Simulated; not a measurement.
Two runs on GaNi

The geometry is COD entry 1523760, unchecked; take it as a test cell.

First run: DFT, LDA, all-electron LAPW, scalar-relativistic.

Command: `dft run input.yaml --threads 1 --pin off --max-ram 3072MiB --backend cpu --events-out ev --progress --plain --runs-dir out` The run took 89 s on 1 thread of Arm Neoverse V1 (shared host), peak memory 0.79 GiB.

```yaml
crystal:
  lattice:
    - [2.886, 0.0, 0.0]
    - [0.0, 2.886, 0.0]
    - [0.0, 0.0, 2.886]
  atoms:
    - { symbol: Ga, position: [0.0, 0.0, 0.0] }
    - { symbol: Ni, position: [0.5, 0.5, 0.5], spin: 1.5 }
magnetization:
  spin_polarized: true
kpoints:
  mp_grid: { grid: [14, 14, 14] }
  band_path:
    path:
      - [0.0, 0.0, 0.0]
      - [0.0, 0.5, 0.0]
      - [0.5, 0.5, 0.0]
      - [0.0, 0.0, 0.0]
      - [0.5, 0.5, 0.5]
      - [0.0, 0.5, 0.0]
      - [0.5, 0.5, 0.5]
      - [0.5, 0.5, 0.0]
    npoints: 5
scf:
  occupations: { method: fermi_dirac, width: 0.08 }
hamiltonian:
  xc: lda
  pseudopotentials: { kind: all_electron, lapw: { basis_error: 0.00025 } }
output:
  forces: true
  stress: true
  eigenvalues: true
```

Result: converged; pressure -8.02 GPa; moment 0.00 μB; 11 SCF iterations.

A second run of a changed input logged this at its end:

```
Error: YAML parse error: error: line 26 column 3: unknown field `NELM`, expected one of max_iter, algorithm, n_extra_bands, self_checks, convergence, lower_state_search, omitted_lower_state_checks, lower_solution_reach, mixing, occupations, eigensolver, initial_density, exx
  --> <input>:26:3
   |
24 | scf:
25 |   occupations: { method: fermi_dirac, width: 0.08 }
26 |   NELM: 0.3
   |   ^ unknown field `NELM`, expected one of max_iter, algorithm, n_extra_bands, self_checks, convergence, lower_state_search, omitted_lower_state_checks, lower_solution_reach, mixing, occupations, eigensolver, initial_density, exx
27 |   max_iter: 100
28 | hamiltonian:
   |
```

**Question.** What was wrong with the input?

**Answer.** A keyword of another program, by this change (others could give a like log):
```diff
@@ -24,4 +24,6 @@
 scf:
   occupations: { method: fermi_dirac, width: 0.08 }
+  NELM: 0.3
+  max_iter: 100
 hamiltonian:
   xc: lda
```
